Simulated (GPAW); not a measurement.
# TiPd (P4/mmm) in GPAW: convergence with smearing width (eV)

Aim: find how far smearing width (eV) must go before the results for TiPd settle, at LDA. This setting moves, with any that are tied to it; all else stays.

Program: GPAW 26.7.0. These are calculated values, not measurements. Logs are shortened: lines on timing, memory, paths and dates and some standing lists are left out, and cuts for length are marked. The log counts tension as positive stress, the text compression.

**1. The crystal as given**

Symmetry: P4/mmm, No. 123, tetragonal system. The conventional cell has a = 2.815 Å, b = 2.815 Å, c = 3.866 Å, α = 90.00°, β = 90.00°, γ = 90.00°. Around Pd (site symmetry 4/mmm) lie 8 Ti at 2.77 Å and 4 Pd at 2.81 Å. Ti (site symmetry 4/mmm) has 8 Pd at 2.77 Å and 4 Ti at 2.81 Å as nearest neighbours.

The cell comes from a database or a generator and needn't be the stable form of this composition.

**2. With smearing width (eV) 0.5**

run.py

```python
from ase.dft.bandgap import bandgap
from ase.io import read, write
from ase.units import GPa
from gpaw import GPAW, PW

atoms = read('TiPd.xyz')

calc = GPAW(mode=PW(600),
            xc='LDA',
            kpts={'size': (7, 7, 5), 'gamma': True},
            occupations={'name': 'methfessel-paxton', 'order': 0, 'width': 0.5},
            nbands=27,
            convergence={'density': 1e-05, 'energy': 1e-05},
            maxiter=100,
            txt='gpaw.txt')
atoms.calc = calc
energy = atoms.get_potential_energy()
forces = atoms.get_forces()
stress = atoms.get_stress()
calc.write('gs.gpw')
write('result.traj', atoms)
print(f'Energy: {energy:.6f} eV')
print('Forces (eV/A):')
print(forces.round(4))
print('Stress (GPa):', (stress / GPa).round(3))
print('Fermi level:', round(calc.get_fermi_level(), 4), 'eV')
print(f'Gap: {bandgap(calc)[0]:.4f} eV, direct: {bandgap(calc, direct=True)[0]:.4f} eV')
```

TiPd.xyz

```xyz
2
Lattice="2.8147090400 0.0000000000 0.0000000000 0.0000000000 2.8147090400 0.0000000000 0.0000000000 0.0000000000 3.8657642400" Properties=species:S:1:pos:R:3 pbc="T T T"
Pd     1.4073545200      1.4073545200      1.9328821200
Ti     0.0000000000      0.0000000000      0.0000000000
```

Potentials or basis: the program's PAW data sets (release 1.2.1) made for this functional, pw.

The run is started by

```
$ OMP_NUM_THREADS=1 python run.py
```

Wall time 14 s (1 thread of Arm Neoverse V2, shared host); peak memory 0.15 GiB.

Results:

```
Free energy            : -13.9662 eV
Pressure               : -8.1 GPa
Band gap on the k mesh : none (metal or under the smearing width)
```

**3. With smearing width (eV) 0.3**

Changes to run.py since step 2:

```diff
@@ -10,3 +10,3 @@
             kpts={'size': (7, 7, 5), 'gamma': True},
-            occupations={'name': 'methfessel-paxton', 'order': 0, 'width': 0.5},
+            occupations={'name': 'methfessel-paxton', 'order': 0, 'width': 0.3},
             nbands=27,
```

TiPd.xyz is that of step 2.

Potentials or basis: the program's PAW data sets (release 1.2.1) made for this functional, pw.

The run is started by

```
$ OMP_NUM_THREADS=1 python run.py
```

It took 14 s on 1 thread of Arm Neoverse V2, shared host; peak memory 0.15 GiB.

Results:

```yaml
Free_energy: -13.8665 eV
Pressure: -8.5 GPa
Band_gap_on_the_k_mesh: none (metal or under the smearing width)
```

**4. With smearing width (eV) 0.2**

Changes to run.py since step 3:

```diff
@@ -10,3 +10,3 @@
             kpts={'size': (7, 7, 5), 'gamma': True},
-            occupations={'name': 'methfessel-paxton', 'order': 0, 'width': 0.3},
+            occupations={'name': 'methfessel-paxton', 'order': 0, 'width': 0.2},
             nbands=27,
```

TiPd.xyz is that of step 3.

The run is started by

```
$ OMP_NUM_THREADS=1 python run.py
```

Run time: 14 s. Hardware: 1 thread of Arm Neoverse V2, shared host; peak memory 0.15 GiB.

It converged, with:

```
Free energy            : -13.8334 eV
Pressure               : -8.7 GPa
Band gap on the k mesh : none (metal or under the smearing width)
```

**5. With smearing width (eV) 0.15**

Changes to run.py since step 4:

```diff
@@ -10,3 +10,3 @@
             kpts={'size': (7, 7, 5), 'gamma': True},
-            occupations={'name': 'methfessel-paxton', 'order': 0, 'width': 0.2},
+            occupations={'name': 'methfessel-paxton', 'order': 0, 'width': 0.15},
             nbands=27,
```

TiPd.xyz is that of step 4.

The run is started by

```
$ OMP_NUM_THREADS=1 python run.py
```

Wall time 14 s (1 thread of Arm Neoverse V2, shared host); peak memory 0.15 GiB.

It converged, with:

| Item | Value |
| --- | --- |
| Free energy | -13.8219 eV |
| Pressure | -8.7 GPa |
| Band gap on the k mesh | none (metal or under the smearing width) |

**6. With smearing width (eV) 0.1**

Changes to run.py since step 5:

```diff
@@ -10,3 +10,3 @@
             kpts={'size': (7, 7, 5), 'gamma': True},
-            occupations={'name': 'methfessel-paxton', 'order': 0, 'width': 0.15},
+            occupations={'name': 'methfessel-paxton', 'order': 0, 'width': 0.1},
             nbands=27,
```

TiPd.xyz is that of step 5.

Potentials or basis: the program's PAW data sets (release 1.2.1) made for this functional, pw.

The run is started by

```
$ OMP_NUM_THREADS=1 python run.py
```

It took 14 s on 1 thread of Arm Neoverse V2, shared host; peak memory 0.15 GiB.

Results (log left out):

```
Free energy            : -13.8139 eV
Pressure               : -8.8 GPa
Band gap on the k mesh : none (metal or under the smearing width)
```

**7. With smearing width (eV) 0.05**

Changes to run.py since step 6:

```diff
@@ -10,3 +10,3 @@
             kpts={'size': (7, 7, 5), 'gamma': True},
-            occupations={'name': 'methfessel-paxton', 'order': 0, 'width': 0.1},
+            occupations={'name': 'methfessel-paxton', 'order': 0, 'width': 0.05},
             nbands=27,
```

TiPd.xyz is that of step 6.

The run is started by

```
$ OMP_NUM_THREADS=1 python run.py
```

Run time: 14 s. Hardware: 1 thread of Arm Neoverse V2, shared host; peak memory 0.15 GiB.

The run converged. Its results:

```
Free energy            : -13.8088 eV
Pressure               : -8.8 GPa
Band gap on the k mesh : none (metal or under the smearing width)
```

**8. With smearing width (eV) 0.025**

Changes to run.py since step 7:

```diff
@@ -10,3 +10,3 @@
             kpts={'size': (7, 7, 5), 'gamma': True},
-            occupations={'name': 'methfessel-paxton', 'order': 0, 'width': 0.05},
+            occupations={'name': 'methfessel-paxton', 'order': 0, 'width': 0.025},
             nbands=27,
```

TiPd.xyz is that of step 7.

The run is started by

```
$ OMP_NUM_THREADS=1 python run.py
```

Run time: 14 s. Hardware: 1 thread of Arm Neoverse V2, shared host; peak memory 0.15 GiB.

Results (log left out):

| Item | Value |
| --- | --- |
| Free energy | -13.8073 eV |
| Pressure | -8.8 GPa |
| Band gap on the k mesh | none (metal or under the smearing width) |

**9. With smearing width (eV) 0.01**

Changes to run.py since step 8:

```diff
@@ -10,3 +10,3 @@
             kpts={'size': (7, 7, 5), 'gamma': True},
-            occupations={'name': 'methfessel-paxton', 'order': 0, 'width': 0.025},
+            occupations={'name': 'methfessel-paxton', 'order': 0, 'width': 0.01},
             nbands=27,
```

TiPd.xyz is that of step 8.

Potentials or basis: the program's PAW data sets (release 1.2.1) made for this functional, pw.

The run is started by

```
$ OMP_NUM_THREADS=1 python run.py
```

gpaw.txt:

```text
__  _  _
 | _ |_)|_||  |
 |__||  | ||/\| - 26.7.0

Input parameters:
  mode=PW(ecut=600.0),
  convergence={'density': 1e-05, 'energy': 1e-05},
  kpts=MonkhorstPack(size=(7, 7, 5), gamma=True),
  maxiter=100,
  nbands=27,
  occupations=Occupations(name='methfessel-paxton', order=0, width=0.01),
  xc=XC(name='LDA')

Diagonalizing LCAO Hamiltonian
Converting LCAO to pw mode
   .------.
  /|      |
 * |      |
 | | Pd   |
 | |      |
 | .------.
 |/      /
 Ti-----*

Atoms  # Å, Bohr magnetons
|   | symbol |        x |        y |        z |    initial magnetic moments |
|---|--------|----------|----------|----------|-----------------------------|
| 0 |     Pd | 1.407355 | 1.407355 | 1.932882 | ( 0.0000,  0.0000,  0.0000) |
| 1 |     Ti | 0.000000 | 0.000000 | 0.000000 | ( 0.0000,  0.0000,  0.0000) |

Unit cell  # Å
| periodic |        x |        y |        z |  lengths |    angles |
|----------|----------|----------|----------|----------|-----------|
|      yes | 2.814709 | 0.000000 | 0.000000 | 2.814709 | 90.000000 |
|      yes | 0.000000 | 2.814709 | 0.000000 | 2.814709 | 90.000000 |
|      yes | 0.000000 | 0.000000 | 3.865764 | 3.865764 | 90.000000 |

Number of symmetries: 16
Symmetry operations  # r_c * U_cc + t_c -> r_c
|    | kind |            matrix            |
|----|------|------------------------------|
|  0 |  E   |  1, 0, 0,  0, 1, 0,  0, 0, 1 |
|  1 |  σ   |  1, 0, 0,  0, 1, 0,  0, 0,-1 |
|  2 |  σ   |  1, 0, 0,  0,-1, 0,  0, 0, 1 |
|  3 |  C2  |  1, 0, 0,  0,-1, 0,  0, 0,-1 |
|  4 |  σ   |  0, 1, 0,  1, 0, 0,  0, 0, 1 |
|  5 |  C2  |  0, 1, 0,  1, 0, 0,  0, 0,-1 |
|  6 |  C4  |  0, 1, 0, -1, 0, 0,  0, 0, 1 |
|  7 |  S4  |  0, 1, 0, -1, 0, 0,  0, 0,-1 |
|  8 |  C4  |  0,-1, 0,  1, 0, 0,  0, 0, 1 |
|  9 |  S4  |  0,-1, 0,  1, 0, 0,  0, 0,-1 |
| 10 |  σ   |  0,-1, 0, -1, 0, 0,  0, 0, 1 |
| 11 |  C2  |  0,-1, 0, -1, 0, 0,  0, 0,-1 |
| 12 |  σ   | -1, 0, 0,  0, 1, 0,  0, 0, 1 |
| 13 |  C2  | -1, 0, 0,  0, 1, 0,  0, 0,-1 |
| 14 |  C2  | -1, 0, 0,  0,-1, 0,  0, 0, 1 |
| 15 |  i   | -1, 0, 0,  0,-1, 0,  0, 0,-1 |

BZ-sampling:
  Number of BZ points: 245
  Number of IBZ points: 30

  Monkhorst-Pack size: [7, 7, 5]
  Monkhorst-Pack shift: [0, 0, 0]

K-points  # in reciprocal-cell coordinates
|     |                                coordinates |     weight |
|-----|--------------------------------------------|------------|
|   0 | (  0.00000000,   0.00000000,   0.00000000) | 0.00408163 |
|   1 | (  0.00000000,   0.00000000,   0.20000000) | 0.00816327 |
|   2 | (  0.00000000,   0.00000000,   0.40000000) | 0.00816327 |
|   3 | (  0.14285714,   0.00000000,   0.00000000) | 0.01632653 |
|   4 | (  0.14285714,   0.00000000,   0.20000000) | 0.03265306 |
|   5 | (  0.14285714,   0.00000000,   0.40000000) | 0.03265306 |
|   6 | (  0.14285714,   0.14285714,   0.00000000) | 0.01632653 |
|   7 | (  0.14285714,   0.14285714,   0.20000000) | 0.03265306 |
|   8 | (  0.14285714,   0.14285714,   0.40000000) | 0.03265306 |
|   9 | (  0.28571429,   0.00000000,   0.00000000) | 0.01632653 |
| ... |                                            |            |
|  29 | (  0.42857143,   0.42857143,   0.40000000) | 0.03265306 |

Plane wave coefficients: 1039
Cutoff: 600.0 eV

Spin-components: 1 (collinear spins)
Bands:           27
Projectors:      12
Spin-degeneracy: 2
Datatype:        complex128

Parallelization:
  kpt:    1
  domain: 1
  band:   1

Density:
  Valence electrons: 28.0
  Components: 1
  Grid points: [16 16 24]
  Charge: 0.0  # |e|

Potential:
  Grid points: [16 16 24]

species:
  Pd:
    name:    Palladium
    Z:       46.0
    valence: 16
    core:    30
    charge:  0.0  # [|e|]
    compensation charges:
      type: gauss
      rc: 0.38  # [Å]
      lmax: 2
    cutoffs:
      filter: 2.38  # [Å]
      core: 2.28  # [Å]
    projectors
    | kind |    occ | energy [eV] | rcut [Å] |
    |------|--------|-------------|----------|
    |   5s |  0.000 |      -3.604 |    1.228 |
    |   4p |  6.000 |     -51.371 |    1.360 |
    |   5p |  0.000 |      -0.356 |    1.360 |
    |   4d | 10.000 |      -4.308 |    1.228 |
    |    s |        |      23.607 |    1.228 |
    |    d |        |      22.904 |    1.228 |

    Using partial waves for Pd as LCAO basis

  Ti:
    name:    Titanium
    Z:       22.0
    valence: 12
    core:    10
    charge:  0.0  # [|e|]
    compensation charges:
      type: gauss
      rc: 0.38  # [Å]
      lmax: 2
    cutoffs:
      filter: 2.23  # [Å]
      core: 1.02  # [Å]
    projectors
    | kind |    occ | energy [eV] | rcut [Å] |
    |------|--------|-------------|----------|
    |   3s |  2.000 |     -62.257 |    1.270 |
    |   4s |  2.000 |      -4.593 |    1.270 |
    |   3p |  6.000 |     -38.791 |    1.058 |
    |   4p |  0.000 |      -1.536 |    1.058 |
    |   3d |  2.000 |      -4.463 |    1.058 |
    |    d |        |      22.748 |    1.058 |

    Using partial waves for Ti as LCAO basis

Reference energy: -160272.027157  # eV

eigensolver:
  PPCG
  Converge bands: occupied
  niter=2

density mixing:
  MSR1-Mixer
  Pratt-step length: 0.05
  Maximum mixing coefficient: 0.75
  Old densities: 10
  SVD Regularization: 0.005
  Good broyden scale: 1.0
  Trust region scale: 1.0
  Backstep threshold: 4.0
  History deletion threshold: 6.0
  Fourier metric: weight=20.0, sigma=0.015

occupation numbers:
  Methfessel-Paxton:
    width: 0.0100  # eV
    order: 0

poisson solver:
  ecut: 4800.0  # eV

xc functional:
  name: None

convergence criteria:
[... 6 lines left out ...]
|iter     | |      energy | eigst |  dens |
|---------|-|-------------|-------|-------|
|iter:   1| |  -20.522881 | +0.16 |       |
|iter:   2| |  -15.721058 | -1.43 | -0.64 |
|iter:   3| |  -14.510735 | -1.82 | -0.99 |
|iter:   4| |  -13.930167 | -1.53 | -1.19 |
|iter:   5| |  -13.850037 | -3.19 | -1.69 |
|iter:   6| |  -13.812998 | -3.41 | -1.92 |
|iter:   7| |  -13.810224 | -3.75 | -2.25 |
|iter:   8| |  -13.807413 | -4.67 | -2.44 |
|iter:   9| |  -13.806999 | -5.29 | -2.85 |
|iter:  10| |  -13.806913 | -5.77 | -3.20 |
|iter:  11| |  -13.806913c| -7.56c| -3.99 |
|iter:  12| |  -13.806913c| -8.04c| -4.31 |
|iter:  13| |  -13.806913c| -8.66c| -5.65c|

Converged in 13 steps
Energy contributions relative to reference atoms: (reference = -160272.027157)

Energy contributions:
  Kinetic:          -3.396754
  Coulomb:          -2.246427
  Zero:             -0.113498
  External:          0.000000
  Xc:               -8.050203
  Entropy:          -0.000062
  Spinorbit:         0.000000
  ----------------------------
  Free energy:     -13.806944
  Extrapolated:    -13.806913

dipole moment: (-9.000938, -9.000938, -12.362025)  # |e|*Ang

Fermi level: 9.630
Eigenvalues  # (at kpt = [0.000, 0.000, 0.000])
| band index |      eig [eV] | occ [0-2] |
|------------|---------------|-----------|
|          0 |       -46.792 |     2.000 |
|        ... |               |           |
|          6 |       -23.072 |     2.000 |
|          7 |         2.398 |     2.000 |
|          8 |         4.355 |     2.000 |
|          9 |         4.532 |     2.000 |
|         10 |         6.793 |     2.000 |
|         11 |         6.793 |     2.000 |
[... 8 lines left out ...]
|         20 |        21.744 |     0.000 |
|         21 |        21.744 |     0.000 |
|        ... |               |           |
|         26 |        30.467 |     0.000 |

No gap
No difference between direct/indirect transitions

Forces  # eV/Ang
|       x |       y |       z |
|---------|---------|---------|
| 0.00000 | 0.00000 | 0.00000 |  # Pd   0
| 0.00000 | 0.00000 | 0.00000 |  # Ti   1

Stress tensor  # eV/Ang^3
|        x |        y |        z |
|----------|----------|----------|
| 0.055784 | 0.000000 | 0.000000 |
| 0.000000 | 0.055784 | 0.000000 |
| 0.000000 | 0.000000 | 0.052332 |

# Writing to gs.gpw (mode='')
```

stdout:

```text
Energy: -13.806913 eV
Forces (eV/A):
[[0. 0. 0.]
 [0. 0. 0.]]
Stress (GPa): [8.938 8.938 8.384 0.    0.    0.   ]
Fermi level: 9.6305 eV
Gap: 0.0000 eV, direct: 0.0000 eV
```

Run time: 14 s. Hardware: 1 thread of Arm Neoverse V2, shared host; peak memory 0.15 GiB.

What came out:

- Free energy: -13.8069 eV
- Pressure: -8.8 GPa
- Band gap on the k mesh: none (metal or under the smearing width)

**10. Result**

```tsv
smearing width (eV)	energy less the tightest run, at zero smearing (meV/atom)	pressure (GPa)	SCF cycles	CPU time (s)	peak memory (GiB)
0.5	-5.25	-8.05	13	14	0.15
0.3	-0.27	-8.53	13	14	0.15
0.2	0.01	-8.70	13	14	0.15
0.15	-0.19	-8.75	13	14	0.15
0.1	-0.26	-8.76	13	14	0.15
0.05	0.00	-8.76	13	14	0.15
0.025	0.07	-8.77	13	14	0.15
0.01	0.00	-8.75	13	14	0.15
```

Against the tightest run, the energy stays within 1 meV/atom from 0.3 on; the pressure stays within 0.1 GPa from 0.2 on. Narrower smearing needs a denser k mesh, so at a fixed mesh the narrowest width isn't the most accurate. The tightest run that finished is the yardstick and may itself not be fully converged.
